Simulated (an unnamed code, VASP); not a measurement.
**One cell, several codes and potentials: WS2**

System: WS$_{2}$ (parent space group No. 194, strained and rattled), 6 atoms in the cell.

```
W S
1.0
     3.17029    0.02776   -0.01335
    -1.56110    2.69468    0.01842
    -0.05247    0.05332   12.50133
W S
2 4
Cartesian
  0.3625 2.2785 2.4983
  1.9292 1.4368 8.7309
  0.4084 2.2791 6.9687
  1.9940 1.4170 0.7941
  0.4112 2.2871 10.2420
  2.1449 1.3854 3.9887
```

All runs use r²SCAN; k-mesh 2×2×1 Γ-centred; Fermi–Dirac smearing of 0.15 eV; no spin polarisation; no spin–orbit coupling. VASP pressures are printed at a fixed basis; the unnamed code's pressures include its basis correction.

The all-electron forces (unnamed-code all-electron LAPW, inner shells by Dirac's equation; pressure 3.46 GPa):

```
atom  Fx (eV/Å)  Fy (eV/Å)  Fz (eV/Å)
  W1      4.071      0.408     -4.164
  W2      1.767     -1.063     -4.671
  S3     -0.665      0.520      2.934
  S4     -1.043     -0.147      1.848
  S5     -1.085      0.547      1.803
  S6     -3.045     -0.264      2.250
```

(1) How far do the runs with frozen-core potentials lie from these?

## Answers

(1) 
```tsv
run	pressure (GPa)	Fz on W1 (eV/Å)	rms force difference (meV/Å)
VASP, W_sv/S, 680 eV	3.66	-4.165	14.4
The unnamed code with JTH PAW, 408 eV	4.10	-4.154	57.6
Unnamed-code PAW soft set 1, 500 eV	3.47	-4.179	11.9
VASP, W_sv/S, 336 eV	3.47	-4.164	17.1
VASP, W_sv_GW/S_GW, 1000 eV	3.28	-4.181	20.1
Unnamed-code PAW hard set, 700 eV	3.48	-4.169	4.5
```

The k-mesh is coarse, so these values belong to this mesh and can lie far from the converged ones. The cutoff lies below the one recommended for these datasets (unnamed code with JTH PAW, 408 eV). Potentials made with PBE were used with another functional (at least in: VASP, W_sv/S, 680 eV; the unnamed code with JTH PAW, 408 eV; VASP, W_sv/S, 336 eV; VASP, W_sv_GW/S_GW, 1000 eV; unnamed-code PAW hard set, 700 eV).

Launch command: `vasp_std`.
